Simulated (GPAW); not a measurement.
# GaN (P6_3mc) in GPAW: settings compared, part 2 of 2

GPAW 26.7.0. The steps go on from the part before.

## (4) Relaxation of cell and atoms, revPBE+D3(BJ)

The input, run.py:

```python
from ase.calculators.mixing import SumCalculator
from ase.filters import FrechetCellFilter
from ase.io import write
from ase.optimize import BFGS
from ase.spacegroup import crystal
from dftd3.ase import DFTD3
from gpaw import GPAW, PW

# Ga 2b
# N 2b
atoms = crystal(['Ga', 'N'],
                basis=[[0.6666666667, 0.3333333333, 0.5],
                       [0.6666666667, 0.3333333333, 0.875]],
                spacegroup=186, setting=1,  # P6_3mc
                cellpar=[3.18, 3.18, 5.166, 90.0, 90.0, 120.0],
                primitive_cell=True)

calc = GPAW(mode=PW(800),
            xc='revPBE',
            kpts={'size': (7, 7, 4), 'gamma': True},
            occupations={'name': 'fermi-dirac', 'width': 0.05},
            nbands=18,
            convergence={'density': 1e-05, 'energy': 1e-05},
            maxiter=150,
            txt='gpaw.txt')
atoms.calc = SumCalculator([calc, DFTD3(method='revpbe', damping='d3bj')])
opt = BFGS(FrechetCellFilter(atoms), trajectory='relax.traj', logfile='-')
done = opt.run(fmax=0.02, steps=40)
calc.write('gs.gpw')
write('result.traj', atoms)
print('Converged:', done)
print('Cell:', atoms.cell.cellpar().round(4))
print('Volume:', round(atoms.get_volume(), 4))
print(atoms.get_scaled_positions().round(5))
```

Potentials or basis: the program's PAW data sets (release 1.2.1) made for this functional, pw.

Command:

```bash
$ OMP_NUM_THREADS=1 python run.py
```

The run converged. Its results:

- Free energy: -24.7739 eV
- Relaxed volume: 11.89 Å³/atom
- Relaxed cell: a = 3.232 Å, b = 3.232 Å, c = 5.258 Å, α = 90.00°, β = 90.00°, γ = 120.00°
- Space group after relaxing (to 0.05 Å): P6_3mc (No. 186)
- Energy gained by relaxing: 21.5 meV/atom
- Ionic steps: 6
- Pressure after relaxing: -0.1 GPa
- Largest force after relaxing: 0.004 eV/Å
- Band gap on the k mesh: 1.77 eV, direct
- Dispersion energy per atom: -0.470 eV

Forces on the atoms (eV/Å):
```
Ga   0.000  0.000  0.003
Ga   0.000  0.000  0.003
N    0.000  0.000 -0.004
N    0.000  0.000 -0.004
```

Step by step:
```tsv
step	energy change (eV)	largest force (eV/Å)	pressure (GPa)	volume (Å³)
1	0.0000	0.1804	10.89	45.24
2	-0.0263	0.0819	8.92	45.62
3	-0.0826	0.1237	1.25	47.26
4	-0.0850	0.0865	0.28	47.49
5	-0.0858	0.0284	-0.09	47.59
6	-0.0858	0.0038	-0.05	47.57
```

Final structure:
```cif
data_structure
_symmetry_space_group_name_H-M 'P 1'
_symmetry_Int_Tables_number 1
_cell_length_a 3.2324
_cell_length_b 3.2324
_cell_length_c 5.2577
_cell_angle_alpha 90.000
_cell_angle_beta 90.000
_cell_angle_gamma 120.000
_cell_volume 47.57
loop_
_atom_site_label
_atom_site_type_symbol
_atom_site_fract_x
_atom_site_fract_y
_atom_site_fract_z
_atom_site_occupancy
Ga1 Ga 0.66667 0.33333 0.49902 1
Ga2 Ga 0.33333 0.66667 0.99902 1
N1 N 0.66667 0.33333 0.87597 1
N2 N 0.33333 0.66667 0.37596 1
```

Levels at points of the mesh, in eV from the valence-band top:
```
           k point  band 4  band 5  band 6  band 7  band 8  band 9  band 10  band 11  band 12  band 13
(0.00, 0.00, 0.00)   -0.98   -0.98   -0.02    0.00    0.00    1.77     4.12     9.13     9.78     9.78
(0.00, 0.00, 0.50)   -3.82   -0.50   -0.50   -0.50   -0.50    4.12     4.12     8.41     8.41    10.28
```

Caveat: the data sets keep Ga 3d, Li 1s and Be 1s frozen, and some such compounds lay over 1.5 % in volume off other programs; the real-space grid changes only in steps as the cell moves. Zero-point motion and thermal expansion aren't in these numbers.

## (5) Single point, r2SCAN

The input, run.py:

```python
from ase.dft.bandgap import bandgap
from ase.io import write
from ase.spacegroup import crystal
from ase.units import GPa
from gpaw import GPAW, PW

# Ga 2b
# N 2b
atoms = crystal(['Ga', 'N'],
                basis=[[0.6666666667, 0.3333333333, 0.5],
                       [0.6666666667, 0.3333333333, 0.875]],
                spacegroup=186, setting=1,  # P6_3mc
                cellpar=[3.18, 3.18, 5.166, 90.0, 90.0, 120.0],
                primitive_cell=True)

calc = GPAW(mode=PW(650),
            xc='MGGA_X_R2SCAN+MGGA_C_R2SCAN',
            kpts={'size': (8, 8, 4), 'gamma': True},
            occupations={'name': 'fermi-dirac', 'width': 0.05},
            nbands=18,
            convergence={'density': 1e-05, 'energy': 1e-05},
            maxiter=80,
            txt='gpaw.txt')
atoms.calc = calc
energy = atoms.get_potential_energy()
forces = atoms.get_forces()
stress = atoms.get_stress()
calc.write('gs.gpw')
write('result.traj', atoms)
print(f'Energy: {energy:.6f} eV')
print('Forces (eV/A):')
print(forces.round(4))
print('Stress (GPa):', (stress / GPa).round(3))
print('Fermi level:', round(calc.get_fermi_level(), 4), 'eV')
print(f'Gap: {bandgap(calc)[0]:.4f} eV, direct: {bandgap(calc, direct=True)[0]:.4f} eV')
```

Potentials or basis: GPAW PAW data sets (gpaw-data 1.2.1), pw.

Command:

```bash
$ OMP_NUM_THREADS=1 python run.py
```

It converged, with:

| Item | Value |
| --- | --- |
| Free energy | -41.1080 eV |
| Pressure | 4.3 GPa |
| Largest force | 0.183 eV/Å |
| Band gap on the k mesh | 2.54 eV, direct |

Forces on the atoms (eV/Å):
```
Ga   0.000  0.000 -0.183
Ga   0.000  0.000 -0.183
N    0.000  0.000  0.181
N    0.000  0.000  0.181
```

Stress tensor (GPa, compression positive):
```
3.56 0.00 0.00
0.00 3.56 0.00
0.00 0.00 5.72
```

Levels at points of the mesh, in eV from the valence-band top:
```tsv
k point	band 6	band 7	band 8	band 9	band 10	band 11
(0.00, 0.00, 0.00)	-0.06	0.00	0.00	2.54	4.98	10.13
(0.00, 0.00, 0.50)	-0.56	-0.56	-0.56	4.94	4.94	9.35
(0.50, 0.50, 0.00)	-2.81	-2.31	-1.00	5.66	6.27	6.70
(0.50, 0.50, 0.50)	-1.99	-1.97	-1.97	5.00	5.00	8.58
```

Caveat: the cutoff is short for stress and forces, so pressures can be off by a GPa or more; the data sets keep Ga 3d, Li 1s and Be 1s frozen, and some such compounds lay over 1.5 % in volume off other programs; the PAW data sets were made with another functional, which shifts forces and pressure a little.

## (6) The runs side by side

| task | level | potentials or basis | cell | k mesh | cutoff (eV) | maxiter | optimizer | fmax | max steps | other keys | gap on the mesh (eV) | pressure (GPa) | largest force (eV/Å) |
| --- | --- | --- | --- | --- | --- | --- | --- | --- | --- | --- | --- | --- | --- |
| single point | PBE | GPAW PAW data sets (gpaw-data 1.2.1), pw | as given | 7 × 7 × 4 | 700 | 60 | - | - | - | several, not listed | 2.08 | 13.8 | 0.18 |
| relaxation of cell and atoms | revPBE+D3(BJ) | the program's PAW data sets (release 1.2.1) made for this functional, pw | relaxed | 7 × 7 × 4 | 800 | 150 | BFGS | 0.02 eV/Å | 40 | - | 1.77 | -0.1 | - |
| single point | r2SCAN | GPAW PAW data sets (gpaw-data 1.2.1), pw | as given | 8 × 8 × 4 | 650 | 80 | - | - | - | - | 2.54 | 4.3 | 0.18 |

Alike in all rows: no spin polarisation; smearing fermi-dirac 0.05 eV.

Caveats: the data sets keep Ga 3d, Li 1s and Be 1s frozen, and some such compounds lay over 1.5 % in volume off other programs; the cutoff is short for stress and forces, so pressures can be off by a GPa or more (some runs); the real-space grid changes only in steps as the cell moves (some runs); the PAW data sets were made with another functional, which shifts forces and pressure a little (some runs).

Total energies depend on the potentials used, so only differences within one code and one set of settings carry meaning.

## (7) Against experiment

Step 5. Against the measured gap of GaN, 3.503 eV (direct; quoted in “Studying electronic properties in GaN without electrical contacts using γ-γ vs e−-γ Perturbed Angular Correlations”, 2019, pmc:6823545), the calculated 2.54 eV is off by -0.96 eV. Spin-orbit coupling on Ga is left out. The value is that of r2SCAN, without temperature or zero-point motion.
